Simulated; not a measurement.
SiO2 (P3_121) from a database structure, relaxed with r2SCAN: space group P3_121 (No. 152), trigonal; a = 4.920 Å, c = 5.415 Å in the conventional setting, 12.61 Å³ an atom. Si has 4 O at 1.61–1.62 Å; O has 2 Si at 1.61–1.62 Å. It was then strained (epitaxial in the xy plane), atoms relaxed again within the symmetry left. Unstrained, HSE06 gives 7.785 eV (K → Γ, 6×6×4 mesh), and the band edges keep their places in every row. The normal direction was relaxed to zero stress. Stress is positive in compression. Calculated for a static, non-magnetic cell.

Axes as in this cell:
```yaml
crystal:
  lattice:
    - [4.91955, 0.00000, 0.00000]
    - [-2.45977, 4.26045, 0.00000]
    - [0.00000, 0.00000, 5.41495]
  atoms:
    - { symbol: Si, position: [0.53111, 0.53111, 0.00000] }
    - { symbol: Si, position: [0.00000, 0.46889, 0.66667] }
    - { symbol: Si, position: [0.46889, 0.00000, 0.33333] }
    - { symbol: O, position: [0.26918, 0.41312, 0.78442] }
    - { symbol: O, position: [0.58688, 0.85607, 0.11775] }
    - { symbol: O, position: [0.14393, 0.73082, 0.45109] }
    - { symbol: O, position: [0.41312, 0.26918, 0.21558] }
    - { symbol: O, position: [0.73082, 0.14393, 0.54891] }
    - { symbol: O, position: [0.85607, 0.58688, 0.88225] }
```

```
strain (%)        ε  ΔE_g, HSE06 (eV)  Δσ_xx, r2SCAN (GPa)
      -3.0  -0.0300            +0.191                +3.15
      -2.0  -0.0200            +0.128                +2.01
      -1.0  -0.0100            +0.063                +0.95
      +2.0  +0.0200            -0.131                -1.71
      +3.0  +0.0300            -0.197                -2.44
```

Question: Fit ΔE_g = a x + b x² to these rows by least squares, with x = ε.

Answer: The normal equations take Σx² = 2.700e-03, Σx³ = -1.000e-06, Σx⁴ = 1.950e-06, ΣxΔE = -1.745e-02 and Σx²ΔE = -3.000e-07, and give a = -6.46 eV, b = -3.5 eV; the largest residual is 0.001 eV.

Question: Fit the change of σ_xx in the same way.

Answer: Δσ_xx = -93.0 x + (390) x² GPa. The slope, 93 GPa, is the biaxial modulus of the film.

Question: Predict the withheld row at +1.0 % (x = +0.0100).

Answer: ΔE_g ≈ -6.46 × (+0.0100) + (-3.5) × (+0.0100)² = -0.065 eV, and Δσ_xx ≈ -0.89 GPa. The runs give -0.066 eV and -0.90 GPa, off by -0.001 eV and -0.01 GPa.

Wall time of the runs with 9 atoms in the input: r2SCAN single point (7 runs), 9.8 to 13 s each on 2 threads; HSE06 single point (7 runs), 37 to 59 s each on one NVIDIA H100 GPU, with 2 threads. They ran on 2 threads of AMD EPYC 7R13 (Zen 3), plus one NVIDIA H100 GPU for 7 of the runs. This isn't a like-for-like benchmark. The hosts were shared with other jobs. The program was a development build.
